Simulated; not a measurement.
## TePtSe under changes of volume

One of the cells (23.550 Å³/atom); the others are scaled copies at fixed shape and fractional positions:

```
CELL_PARAMETERS angstrom
3.90767 0.00000 0.00000
-1.95383 3.38414 0.00000
0.00000 0.00000 5.34241
ATOMIC_POSITIONS crystal
Pt 0.33333 0.66667 0.99249
Te 0.00000 0.00000 0.25261
Se 0.66667 0.33333 0.75490
```

The cell comes from a database or a generator and needn't be the stable form of this composition.

| Quantity | Value |
| --- | --- |
| Program | unnamed code |
| Functional | PBE |
| Potentials or basis | built-in PAW |
| Cutoff | 420 eV (not typed: the program's choice for these potentials) |
| k mesh | 8 × 8 × 5 |
| Occupations | fermi-dirac, width 0.05 eV |
| Spin | no spin polarisation |

| volume (Å³/atom) | energy over the lowest point (meV/atom) | pressure (GPa) | largest force (eV/Å) |
| --- | --- | --- | --- |
| 22.137 | 53.54 | 9.9 | 1.123 |
| 22.608 | 28.77 | 7.0 | 0.811 |
| 23.079 | 12.18 | 4.4 | 0.525 |
| 23.550 | 2.85 | 2.0 | 0.264 |
| 24.021 | 0.00 | 0.0 | 0.065 |
| 24.492 | ? | ? | ? |
| 24.962 | 10.90 | -3.5 | 0.391 |

Q: What does the run at 24.492 Å³/atom give?

A: Energy over the lowest point 2.89 meV/atom; pressure -1.9 GPa; largest force 0.204 eV/Å.

Worked out: A Birch-Murnaghan fit of order 3 (a polynomial in V^(-2/3)) to the other rows has its minimum at 24.01 Å³/atom with B0 = V·E''(V) = 100 GPa and B' = 4.9 at fixed shape and positions, which overstates the stiffness. It gives 2.90 meV/atom at 24.492 Å³/atom, against the run's 2.89, and -dE/dV = -1.9 GPa, against -1.9.

Energies are extrapolated to zero smearing.

Caveats: forces of over 1 eV/Å show positions far from the minimum, so gaps and moduli don't describe the material at rest (some runs).

Timing: 7 timed runs behind this (PBE single point; inputs of 3 atoms) needed 4.4 to 5.8 s of wall time each (median 4.4 s), on one thread of Intel Xeon at 2.3 GHz. Launch command: `dft run input.yaml --threads 1 --pin off --max-ram 3584MiB --backend cpu --events-out ev --progress --plain --runs-dir out`. The hosts were shared, and the program was a development build.
